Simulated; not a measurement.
**Bands of YGeAu**

```
Y Ge Au
1.0
     4.41000    0.00000    0.00000
    -2.20500    3.81917    0.00000
     0.00000    0.00000    7.30860
Y Ge Au
2 2 2
Direct
  0.00000 0.00000 0.03410
  0.00000 0.00000 0.53410
  0.33333 0.66667 0.82500
  0.66667 0.33333 0.32500
  0.33333 0.66667 0.25000
  0.66667 0.33333 0.75000
```

Atom numbers follow the list: Y1, Y2, Ge3, Ge4, Au5, Au6.

The cell is COD entry 1510171, as deposited and not checked against the literature; nothing was relaxed.

Spin–orbit coupling is left out, though it moves levels of the heavy atoms by tenths of an eV or more.

Theory: DFT, PBE, all-electron LAPW, scalar-relativistic.

Settings: a Γ-centred 7×7×4 k mesh, Fermi–Dirac smearing of 0.05 eV, basis error target 1 meV/atom, no spin polarisation.

Points in fractions of the reciprocal vectors of this cell: Γ (0, 0, 0), M (0.5, 0, 0), K (0.333, 0.333, 0), A (0, 0, 0.5), L (0.5, 0, 0.5), H (0.333, 0.333, 0.5). The path joins them by straight lines in the order Γ–M–K–Γ–A–L–H–A–L; legs that retrace an earlier one aren't tabulated. Energies are in eV from the Fermi level.

(1) Is there a gap?

(2) List the levels between -8 and 6 eV at the symmetry points.

## Answers

(1) none: bands cross the Fermi level, a metal.

(2) 
Γ: -6.49 (×2), -6.21 (×2), -5.83, -5.63 (×2), -5.41, -5.17 (×2), -4.60, -1.51 (×2), -0.40, 0.36, 0.45, 0.75 (×2), 0.87 (×2), 1.41, 1.89 (×2), 3.39 (×2), 4.63, 4.66 (×2), 4.75, 5.80 (×2)
M: -6.74, -6.21, -5.74, -5.72, -5.58, -5.42, -5.38, -5.30, -5.27, -5.25, -4.87, -4.39, -2.58, -2.51, -1.93, -1.71, 0.04, 0.39, 1.95, 2.25, 2.42, 2.95, 3.35, 3.38, 3.44, 5.02, 5.35, 5.68, 5.83
K: -6.15 (×2), -5.91, -5.80, -5.61 (×2), -5.46, -5.39, -5.14 (×2), -4.57 (×2), -4.15, -2.13, -1.98 (×2), 1.01, 1.10 (×2), 1.93 (×2), 2.78, 3.44 (×2), 3.99 (×2), 5.38
A: -6.34 (×4), -5.88 (×2), -5.45 (×4), -2.27 (×2), -0.59 (×4), 0.23 (×2), 1.38 (×4), 2.84 (×2), 4.27 (×4), 5.01 (×2)
L: -6.49 (×2), -5.76 (×2), -5.62 (×2), -5.28 (×2), -5.12 (×2), -4.93 (×2), -2.21 (×2), -1.56 (×2), 0.47 (×2), 1.87 (×2), 2.39 (×2), 2.56 (×2), 4.08 (×2), 4.69 (×2)
H: -6.15 (×2), -5.83 (×2), -5.75 (×2), -5.56 (×2), -5.10 (×2), -4.57 (×2), -3.23 (×2), -1.42 (×2), 0.46 (×2), 1.92 (×2), 2.50 (×2), 3.42 (×2), 4.25 (×2), 4.69 (×2)

The run behind this (6 atoms in its input) needed 3.8 min of wall time on 2 threads (processor not recorded). The program was a development build.
